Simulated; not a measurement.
# SnSeS (P3m1), axial (c/a) deformation path

Level of theory: DFT PBEsol, scalar-relativistic, plane waves, PAW. Cutoff 420 eV, Γ-centred 9×9×6 k-points, Gaussian smearing of 0.05 eV. No spin polarisation. Energies are free energies at this smearing, counted from the undisturbed cell; pressure is positive in compression.

The starting cell (as given, not relaxed at this level; it stands at -0.7 GPa, and it needn't be the usual structure):

```
Sn Se S
1.0
     3.76020    0.00000    0.00000
    -1.88010    3.25643    0.00000
     0.00000    0.00000    6.36403
Sn Se S
1 1 1
Direct
  0.33333 0.66667 0.00765
  0.00000 0.00000 0.75771
  0.66667 0.33333 0.23464
```

The cell holds layers and no dispersion correction was added, so their binding is poorly described.

At fixed volume and fractional coordinates, lengths along (0.000, 0.000, 1.000) are scaled against those across it; ρ is that ratio over its starting value.

```tsv
ρ	ΔE (meV/atom)
0.850	81.4
0.920	27.9
0.960	9.0
1.000	0.0
1.100	24.8
1.200	117.7
```

**Question.** Predict the pressure (GPa) at each point.

**Answer.**
```
    ρ  pressure (GPa)
0.850            -1.7
0.920            -1.1
0.960            -0.9
1.000            -0.7
1.100            -0.3
1.200             0.2
```

Run times: 6 of the runs behind this (PBEsol single point; inputs of 3 atoms) needed 9.7 to 12 s of wall time each (median 12 s), on one thread (processor not recorded). The program was a development build.
